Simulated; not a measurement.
# Cr3GaN (Pm-3m): notebook

One crystal, Cr3GaN, is run at these levels: PBEsol; tasks: relaxation of cell and atoms.

All numbers are computed with an electronic-structure code; they aren't measurements. Logs are shortened: lines on timing, memory, paths and dates and some standing lists are left out, and cuts for length are marked.

### 1 The crystal as given

Symmetry: Pm-3m, No. 221, cubic system. Conventional cell: a = 3.829 Å, b = 3.829 Å, c = 3.829 Å, α = 90.00°, β = 90.00°, γ = 90.00°. Around Ga (site symmetry m-3m) lie 12 Cr at 2.71 Å. Cr (site symmetry 4/mmm) is surrounded by 2 N at 1.91 Å. N (site symmetry m-3m) is surrounded by 6 Cr at 1.91 Å.

The cell comes from a database or a generator and needn't be the stable form of this composition.

### 2 Relaxation of cell and atoms, PBEsol, collinear spin, ferromagnetic start, target pressure 20 GPa, at which the enthalpy is minimised

Input file input.yaml:

```yaml
crystal:
  lattice:
    - [3.829202, 0.0, 0.0]
    - [0.0, 3.829202, 0.0]
    - [0.0, 0.0, 3.829202]
  atoms:
    - { symbol: Ga, position: [0.0, 0.0, 0.0] }
    - { symbol: Cr, position: [0.5, 0.5, 0.0], spin: 3.0 }
    - { symbol: Cr, position: [0.0, 0.5, 0.5], spin: 3.0 }
    - { symbol: Cr, position: [0.5, 0.0, 0.5], spin: 3.0 }
    - { symbol: "N", position: [0.5, 0.5, 0.5] }
hamiltonian:
  xc: pbesol
  pseudopotentials: { kind: paw }
magnetization:
  spin_polarized: true
kpoints:
  mp_grid: { grid: [7, 7, 7] }
scf:
  occupations: { method: fermi_dirac, width: 0.05 }
output:
  forces: true
  stress: true
  eigenvalues: true
  write_density: true
  write_potential: true
  elf: true
  volumetric_format: npy
relax:
  f_tol: 0.01
  max_steps: 40
  cell: { stress_tol: 0.05, p_target: 20.0 }
```

Potentials or basis: built-in PAW.

Launch:

```sh
dft run input.yaml --threads 2 --pin off --max-ram 5632MiB --backend cpu --events-out ev --progress --plain --runs-dir out
```

Log:

```text
Warning: RAYON_NUM_THREADS=2 ignored (pool sized by the plan → 2); use --threads N
Engine: dft, x86_64-unknown-linux-gnu
Pseudopotentials: kind: paw
Pseudopotential: Ga, paw, valence charge 13, recommended cutoff 420 eV (normal), Ga.paw
Pseudopotential: Cr, paw, valence charge 14, recommended cutoff 420 eV (normal), Cr.paw
Pseudopotential: N, paw, valence charge 5, recommended cutoff 420 eV (normal), N.paw
Functional definition: PBEsol
  exchange = pbesol_x
  correlation = pbesol_c
Crystal: 5 atoms, lattice volume = 56.147 Å³
Basis set: ecut = 420 eV, 1045 PW (Γ), exchange–correlation on 54×54×54 points (8 copies of the dense FFT grid, shifted against one another)
Bands: 42, of which v1, the nominal top of the filled ones, is band 30 counted from 1 (29 counted from 0)
Symmetry: 48 space group operations
Space group: Pm-3m (ITA 221), of the structure as read, at distance tolerance 3.8e-5 Å
Magnetic group: BNS 221.92 (UNI 1594), of the structure as read, at distance tolerance 3.8e-5 Å
k-points: 20 of 343
Non-local potential: Ga, projectors of the file, l = 0: 2, l = 1: 2, l = 2: 3, l = 3: 1
Non-local potential: Cr, projectors of the file, l = 0: 3, l = 1: 2, l = 2: 3, l = 3: 1
Non-local potential: N, projectors of the file, l = 0: 2, l = 1: 2, l = 2: 1
PAW form: soft (Blöchl's): semilocal exchange-correlation on the pseudo side does not see the compensation charge
PAW frozen core: Ga, regenerated for the run's functional, and the local potential with it (the file was generated under x = pbe(κ = 0.804, μ = 0.2195149727645171), c = pbe(β = 0.06672455060314922))
PAW frozen core: Cr, regenerated for the run's functional, and the local potential with it (the file was generated under x = pbe(κ = 0.804, μ = 0.2195149727645171), c = pbe(β = 0.06672455060314922))
PAW frozen core: N, regenerated for the run's functional, and the local potential with it (the file was generated under x = pbe(κ = 0.804, μ = 0.2195149727645171), c = pbe(β = 0.06672455060314922))
PAW one-centre angular grid: Ga, 590 points (default); XC on 64 Gauss nodes
PAW one-centre angular grid: Cr, 590 points (default); XC on 64 Gauss nodes
PAW one-centre angular grid: N, 110 points (default); XC on 64 Gauss nodes
Initial density: superposition of atomic densities (chi_scale 0.1, normalization cell, long waves kept (reshape's long-wave potential 0.01 eV rms))
Starting moments: Σ|m| = 9 μB on 3 of 5 sites
Initial wavefunctions: pseudopotential atomic-orbital guess
Functional: x = pbesol(κ = 0.804, μ = 0.12345679012345678), c = pbesol(β = 0.046)
SCF iter   1: F=—  HF=-14173.974815 eV  |F-HF|=—  |Δ(HF+E_count)|=         —  Δρ=1.12e-1 (↑1.12e-1 ↓4.73e-2)  dr2=1.17e1  dr2_m=1.27e0  M=6.197 μB ∫|m|=6.583 μB  β_m=0.30  ethr=3.10e-3  ⟨swp⟩=5.3  Hψ=5265  notcnv=0
Mixer restart at iter 1: flushing history
preconditioner: auto → Kerker (q_TF=auto, 2.759 Å⁻¹)  [metal: Δε(μ)=0.034 eV  Ē_g=11.916 eV  σ=0.050 eV  W_gap=0.17  n_scr=18 (ndim 8)  ℏωp=29.7 eV  f_vac=0.000  D(μ)=2.93/eV (n_scr^D=26)]
spin=Collinear: Kerker preconditioning applied to the charge; magnetization (m = ρ↑ − ρ↓) channel mixes plain (no charge-response kernel on spin).
SCF iter   2: F=—  HF=-14171.135976 eV  |F-HF|=—  |Δ(HF+E_count)|=    2.84e0  Δρ=6.05e-2 (↑6.05e-2 ↓2.83e-2)  dr2=3.27e0  dr2_m=4.93e-1  M=6.153 μB ∫|m|=6.583 μB  β_m=0.45  ethr=3.10e-3  ⟨swp⟩=3.0  Hψ=3387  notcnv=0  defer=81
SCF iter   3: F=—  HF=-14170.255480 eV  |F-HF|=—  |Δ(HF+E_count)|=   8.80e-1  Δρ=1.97e-2 (↑1.97e-2 ↓1.63e-2)  dr2=2.31e-1  dr2_m=9.60e-2  M=5.862 μB ∫|m|=6.311 μB  β_m=0.69  ethr=3.10e-3  ⟨swp⟩=2.0  Hψ=2582  notcnv=0  defer=84
SCF iter   4: F=—  HF=-14172.335381 eV  |F-HF|=—  |Δ(HF+E_count)|=         —  Δρ=1.20e-1 (↑1.20e-1 ↓1.04e-1)  dr2=1.96e-1  dr2_m=6.40e0  M=1.182 μB ∫|m|=1.457 μB  β_m=1.00  ethr=3.85e-4  ⟨swp⟩=3.3  Hψ=3178  notcnv=0  defer=86
Mixer restart at iter 4: flushing history
SCF iter   5: F=—  HF=-14171.011427 eV  |F-HF|=—  |Δ(HF+E_count)|=    1.32e0  Δρ=2.65e-2 (↑1.16e-2 ↓2.65e-2)  dr2=1.22e-1  dr2_m=1.74e-1  M=0.574 μB ∫|m|=0.690 μB  β_m=0.69  ethr=8.33e-5  ⟨swp⟩=2.9  Hψ=3676  notcnv=0  defer=78
SCF iter   6: F=—  HF=-14170.990412 eV  |F-HF|=—  |Δ(HF+E_count)|=   2.10e-2  Δρ=1.74e-2 (↑1.74e-2 ↓1.12e-2)  dr2=1.95e-2  dr2_m=1.03e-1  M=0.277 μB ∫|m|=0.346 μB  β_m=0.85  ethr=8.33e-5  ⟨swp⟩=3.0  Hψ=3670  notcnv=0  defer=72
[... 109 lines left out ...]
SCF iter   5: F=—  HF=-14170.843484 eV  |F-HF|=—  |Δ(HF+E_count)|=  2.13e-10  Δρ=1.03e-7 (↑5.85e-8 ↓1.03e-7)  dr2=1.10e-11  dr2_m=7.65e-13  M=0.000 μB ∫|m|=0.000 μB  β_m=0.58  ethr=1.00e-12  ⟨swp⟩=1.7  Hψ=1739  notcnv=0
SCF iter   6: F=-14170.843484 eV  HF=-14170.843484 eV  |F-HF|=1.09e-11  |Δ(HF+E_count)|=  4.73e-11  Δρ=7.24e-8 (↑6.67e-8 ↓7.24e-8)  dr2=1.11e-11  dr2_m=6.02e-15  M=0.000 μB ∫|m|=0.000 μB  ethr=1.00e-12  ⟨swp⟩=3.8  Hψ=5728  notcnv=0
the starting moments were not kept: the SCF closed with an absolute magnetisation of 2.3e-7 μB, where they sum to 9 μB in size (3 sites). That is at most 0.1 of that sum. Measured as dr2_m measures the in/out step, that magnetisation stands 1.4e-14 eV from none, at or under the dr2_threshold of 5.0e-11 eV: it is no larger than a step whose dr2_m would equal this threshold.
SCF 7 converged in 6 iterations: F = -14170.843484 eV  dr2 = 1.11e-11
relax step   7: F+E_penalty+E_count = -14170.84348354 eV  Δ(F+E_penalty+E_count) = +3.004e-5 eV  max|allowed force component| = 9.025e-29 eV/Å  Δτ_max = 0.0000 Å  P = +19.999 GPa  Ω = 50.380 Å³  stress off target by 1.05e-3 GPa  SCF on the basis re-selected at this cell (its energy is not comparable with the rows above)  (6 SCF iters)
basis re-selected at this cell: Δ(F+E_penalty+E_count) = +3.004e-5 eV, ΔP = -0.001 GPa vs the last step (what re-selecting the basis moved, of the pressure what is left beyond the Pulay correction that the steps carried, after the strain that the cell walked since its last selection, with what the two solves' SCF thresholds leave and, on support functions, any second-order correction that the steps lacked; it is no measure of the basis error at this ecutwfc). This SCF's stress stands 1.05e-3 GPa from its target on what of the cell is left free (relax.cell.stress_tol is 5.00e-2 GPa) and its largest allowed force component is 9.02e-29 eV/Å (relax.f_tol is 1.00e-2 eV/Å): within both
SCF converged after 6 iterations
Magnetization: 0.0000 μB (30.0000 up, 30.0000 down)
Absolute magnetization: 0.0000 μB (∫|ρ↑−ρ↓|, with the PAW one-centre terms)
Spin contamination: 0.0000 ħ² per cell (⟨S²⟩ above its minimum at these occupations)
Per-site moments (μB) at R_I (Å): [(-3.705005724689887e-9, 1.0772798329554354), (5.348202116448044e-8, 0.7617518751182994), (5.348202115446477e-8, 0.7617518751182994), (5.348202098669069e-8, 0.7617518751182994), (-1.5964166675014538e-8, 0.7617518751182994)]
Free energy (F): -14170.843484 eV
Harris-Foulkes:  -14170.843484 eV  (|F-HF|=1.09e-11)
Internal energy: -14170.813044 eV  (E = F + TS)
E sigma→0 (E₀):  -14170.828264 eV
Entropy (-TS):   -0.030439 eV (-6.088 meV/atom)
Fermi energy:    18.979182 eV
--- Per-component energies (eV) ---
  E_band       = -335.616130
  E_kinetic    = 1297.058857
  E_local      = -5228.809290  (includes V_loc(G=0)·N_el)
  E_nonlocal   = 715.709146
  E_hartree    = 2353.954624
  E_xc         = -551.637762
  E_vxc        = -677.251304  (∫ρ·V_xc dr)
  E_paw        = -5575.936393  (= ΣΔE_a)
  E_vpaw       = -1150.233517  (= ΣTr[D̂ρ^β])
  E_aug_tail   = 0.000962  (compensation charges beyond the density's cutoff)
  E_ewald      = -7182.524263
  E_core_change = 1.371075  (= ΣΔE_core)
  E_smearing   = -0.030439  (= −TS)
  E_closure    = 0.000000  (closes the sum)
  Σ components = -14170.843484   (vs F -14170.843484, Δ=0.00e0)
--- Forces (eV/Å), atoms counted from 1 ---
  atom   1  Ga    -0.00000000    -0.00000000     0.00000000
  atom   2  Cr     0.00000000    -0.00000000    -0.00000000
  atom   3  Cr    -0.00000000    -0.00000000    -0.00000000
  atom   4  Cr    -0.00000000    -0.00000000    -0.00000000
  atom   5  N     -0.00000000     0.00000000    -0.00000000
  max |Σ_I F_I| component: 1.77e-28 eV/Å
--- Stress (GPa, compression-positive) ---
       19.998946      -0.000000      -0.000000
       -0.000000      19.998946       0.000000
       -0.000000       0.000000      19.998946
  P = ⅓ Tr σ = 19.9989 GPa (199.989 kbar)
--- Band table (eV; the first three rows and the last of 40) ---
  k-point 0 ↑: bands = ["-52.5844", "-52.4246", "-52.4246", "-24.3779", "-24.3779", "-24.3779", "-23.8960", "-23.8960", "-23.8960", "-23.8021", "-23.8021", "-23.8021", "0.7806", "4.2657", "4.2657", "4.2982", "4.2982", "4.2982", "9.2661", "14.0831", "14.0831", "14.0831", "15.6891", "15.6891", "15.6891", "15.9927", "15.9927", "19.1259", "19.1259", "19.1259", "19.5537", "19.5537", "20.9344", "21.1211", "21.1211", "21.1211", "21.1258", "21.1258", "21.1258", "23.5633", "27.8022", "27.8022"]
  k-point 1 ↑: bands = ["-52.5774", "-52.4316", "-52.4245", "-24.3646", "-24.3646", "-24.3570", "-23.9010", "-23.9010", "-23.8979", "-23.8304", "-23.8108", "-23.8108", "0.9279", "4.2708", "4.2802", "4.2997", "4.3018", "4.3018", "9.4360", "13.4274", "13.8848", "13.8848", "15.7459", "15.8084", "15.8224", "15.8224", "16.1813", "18.9361", "18.9361", "19.0289", "19.0917", "19.5557", "20.7694", "20.9415", "20.9415", "21.1264", "21.4816", "21.8553", "21.8553", "23.7933", "27.7447", "28.2614"]
  k-point 2 ↑: bands = ["-52.5585", "-52.4505", "-52.4244", "-24.3318", "-24.3318", "-24.2996", "-23.9179", "-23.9179", "-23.9045", "-23.9021", "-23.8278", "-23.8278", "1.2874", "4.2821", "4.3031", "4.3098", "4.3098", "4.3124", "9.8142", "12.3787", "13.5474", "13.5474", "14.9465", "15.8862", "15.9422", "15.9422", "16.6895", "18.4942", "18.7995", "18.8656", "18.8656", "19.5422", "20.3216", "20.7352", "20.7352", "21.1274", "22.2699", "23.1741", "23.1741", "23.8905", "27.5841", "29.0025"]
  k-point 19 ↓: bands = ["-52.4822", "-52.4743", "-52.4743", "-24.7668", "-24.1604", "-24.1572", "-24.1572", "-23.9255", "-23.9255", "-23.7406", "-23.7406", "-23.7378", "3.3594", "4.2679", "4.2679", "4.2802", "4.3742", "4.3742", "10.3393", "10.3393", "10.3630", "11.6057", "16.0387", "16.3873", "16.3873", "17.7969", "17.7969", "17.8760", "17.8760", "17.9922", "18.0091", "19.6754", "19.6754", "20.8707", "20.9085", "20.9085", "22.4583", "23.3238", "23.3238", "23.4676", "28.4234", "29.4713"]
--- Relaxed structure (5 steps of the walk, 5 accepted, 2 SCFs on fresh bases) ---
  F+E_penalty+E_count = -14170.84348354 eV   max|allowed force component| = 9.025e-29 eV/Å   (the final SCF, on the basis selected at the relaxed cell)
  cell:  # Å, volume = 50.3801 Å³
    - [3.6933424248159983, -1.0913603018194335e-33, -3.2299450108994267e-34]
    - [-1.0913603018194335e-33, 3.6933424248159983, -6.419766481290786e-35]
    - [-3.2299450108994267e-34, -6.419766481290786e-35, 3.6933424248159983]
  atoms:
    - { symbol: Ga, position: [-2.0185403756380285e-33, -1.4082839830033932e-34, 6.035502784299904e-35] }
    - { symbol: Cr, position: [0.5000000000000001, 0.5000000000000001, 6.035502784299999e-35] }
    - { symbol: Cr, position: [7.644970193446446e-34, 0.5000000000000001, 0.5000000000000001] }
    - { symbol: Cr, position: [0.5000000000000001, -5.767258216108526e-34, 0.5000000000000001] }
    - { symbol: N, position: [0.5000000000000001, 0.5000000000000001, 0.5000000000000001] }
```

Run time: 18 s. Hardware: 2 threads of Intel Xeon 6975P-C (Granite Rapids), shared host; peak memory 0.46 GiB.

What came out:

```
Free energy                                            : -14170.8435 eV
Relaxed volume                                         : 10.08 Å³/atom
Relaxed cell                                           : a = 3.693 Å, b = 3.693 Å, c = 3.693 Å, α = 90.00°, β = 90.00°, γ = 90.00°
Space group after relaxing (to 0.05 Å)                 : Pm-3m (No. 221)
Energy change on relaxing (the enthalpy is what falls) : +25.7 meV/atom
Ionic steps                                            : 7
Pressure after relaxing                                : 20.0 GPa
Band gap on the k mesh                                 : none (metal or under the smearing width)
Net moment                                             : 0.00 μB per cell
Absolute moment                                        : 0.00 μB per cell
```

Step by step:
```csv
step,energy change (eV),largest force (eV/Å),volume (Å³)
1,0.0000,0.0000,56.15
2,0.0349,0.0000,51.20
3,0.1376,0.0000,50.26
4,0.1193,0.0000,50.41
5,0.1252,0.0000,50.41
6,0.1284,0.0000,50.38
7,0.1284,0.0000,50.38
```

Final structure:
```
Ga Cr N
1.0
     3.69334    0.00000    0.00000
     0.00000    3.69334    0.00000
     0.00000    0.00000    3.69334
Ga Cr N
1 3 1
Direct
  0.00000 0.00000 0.00000
  0.50000 0.50000 0.00000
  0.00000 0.50000 0.50000
  0.50000 0.00000 0.50000
  0.50000 0.50000 0.50000
```

Caveat: the starting moments collapsed, and a magnetic state may lie lower; the plane-wave basis is chosen anew once the cell has moved, so the energies of steps on either side of that aren't comparable; the PAW data sets come from PBE, with cores solved anew for the run's functional, which leaves a small shift of forces and pressure; the starting moments weren't kept. With open d or f shells a metallic result of PBEsol can be an artefact of self-interaction; +U or a hybrid may open a gap.

### 3 Relaxation of cell and atoms, PBEsol, collinear spin, ferromagnetic start, target pressure 30 GPa, at which the enthalpy is minimised

input.yaml, as its differences from that of step 2:

```diff
@@ -31,2 +31,2 @@
   max_steps: 40
-  cell: { stress_tol: 0.05, p_target: 20.0 }
+  cell: { stress_tol: 0.05, p_target: 30.0 }
```

Potentials or basis: built-in PAW.

Launch:

```sh
dft run input.yaml --threads 2 --pin off --max-ram 5632MiB --backend cpu --events-out ev --progress --plain --runs-dir out
```

It took 16 s on 2 threads of Intel Xeon 6975P-C (Granite Rapids), shared host; peak memory 0.46 GiB.

Results (log left out):

* Free energy: -14170.6319 eV
* Relaxed volume: 9.80 Å³/atom
* Relaxed cell: a = 3.660 Å, b = 3.660 Å, c = 3.660 Å, α = 90.00°, β = 90.00°, γ = 90.00°
* Space group after relaxing (to 0.05 Å): Pm-3m (No. 221)
* Energy change on relaxing (the enthalpy is what falls): +68.0 meV/atom
* Ionic steps: 7
* Pressure after relaxing: 30.0 GPa
* Band gap on the k mesh: none (metal or under the smearing width)
* Net moment: 0.00 μB per cell
* Absolute moment: 0.00 μB per cell

The path:
| step | energy change (eV) | largest force (eV/Å) | volume (Å³) |
| --- | --- | --- | --- |
| 1 | 0.0000 | 0.0000 | 56.15 |
| 2 | 0.2302 | 0.0000 | 49.62 |
| 3 | 0.3529 | 0.0000 | 48.91 |
| 4 | 0.3287 | 0.0000 | 49.04 |
| 5 | 0.3356 | 0.0000 | 49.04 |
| 6 | 0.3399 | 0.0000 | 49.02 |
| 7 | 0.3399 | 0.0000 | 49.02 |

Final structure:
```
Ga Cr N
1.0
     3.65976    0.00000    0.00000
     0.00000    3.65976    0.00000
     0.00000    0.00000    3.65976
Ga Cr N
1 3 1
Direct
  0.00000 0.00000 0.00000
  0.50000 0.50000 0.00000
  0.00000 0.50000 0.50000
  0.50000 0.00000 0.50000
  0.50000 0.50000 0.50000
```

Levels at points of the mesh, in eV from the Fermi level:
Spin up:
```csv
k point,band 27,band 28,band 29,band 30,band 31,band 32,band 33,band 34
"(0.00, 0.00, 0.00)",-3.09,0.16,0.16,0.16,0.60,0.60,2.04,2.18
```
Spin down:
| k point | band 27 | band 28 | band 29 | band 30 | band 31 | band 32 | band 33 | band 34 |
| --- | --- | --- | --- | --- | --- | --- | --- | --- |
| (0.00, 0.00, 0.00) | -3.09 | 0.16 | 0.16 | 0.16 | 0.60 | 0.60 | 2.04 | 2.18 |

Caveat: the starting moments collapsed, and a magnetic state may lie lower; the plane-wave basis is chosen anew once the cell has moved, so the energies of steps on either side of that aren't comparable; the PAW data sets come from PBE, with cores solved anew for the run's functional, which leaves a small shift of forces and pressure; the starting moments weren't kept. With open d or f shells a metallic result of PBEsol can be an artefact of self-interaction; +U or a hybrid may open a gap.
